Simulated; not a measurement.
Crystal: TiAu.

```
Au Ti
1.0
     3.32226    0.00000    0.00000
     0.00000    3.32226    0.00000
     0.00000    0.00000    6.10292
Au Ti
2 2
Direct
  0.50000 0.00000 0.63966
  0.00000 0.50000 0.36034
  0.50000 0.00000 0.13550
  0.00000 0.50000 0.86450
```

Measurements of this composition are mostly on another form, of space group No. 51.

```yaml
Program: an electronic-structure code
Task: relaxation of cell and atoms
Functional: PBEsol
Potentials_or_basis: built-in PAW
Cutoff: "420 eV (not typed: the program's choice for these potentials)"
k_mesh: 8 × 8 × 5
Occupations: fermi-dirac, width 0.05 eV
Spin: no spin polarisation
```

At the start: volume 16.84 Å³/atom.

Q: How do energy, volume and symmetry change on relaxing?

A: It ends after 5 steps and the volume is 16.44 Å³/atom (-2.4 %); space group P4/nmm (No. 129, to 0.05 Å).

The path:
| step | energy change (eV) | largest force (eV/Å) | volume (Å³) |
| --- | --- | --- | --- |
| 1 | 0.0000 | 0.0201 | 67.36 |
| 2 | -0.0213 | 0.0266 | 65.89 |
| 3 | -0.0216 | 0.0061 | 65.73 |
| 4 | -0.0217 | 0.0015 | 65.75 |
| 5 | -0.0213 | 0.0014 | 65.75 |

Final structure:
```
CELL_PARAMETERS angstrom
3.31002 0.00000 0.00000
0.00000 3.31002 0.00000
0.00000 0.00000 6.00076
ATOMIC_POSITIONS crystal
Au 0.50000 0.00000 0.63878
Au 0.00000 0.50000 0.36122
Ti 0.50000 0.00000 0.13577
Ti 0.00000 0.50000 0.86423
```

Caveat: the plane-wave basis is chosen anew once the cell has moved, so the energies of steps on either side of that aren't comparable; the PAW data sets come from PBE, with cores solved anew for the run's functional, which leaves a small shift of forces and pressure.

The PBEsol cell relaxation behind this (4 atoms in its input) took 13 s (wall time) on 2 threads of Intel Xeon 6975P-C (Granite Rapids), with a peak memory of 0.49 GiB. Command: `dft run input.yaml --threads 2 --pin off --max-ram 5632MiB --backend cpu --events-out ev --progress --plain --runs-dir out`. The host was shared, so the time is rough. The program was a development build.
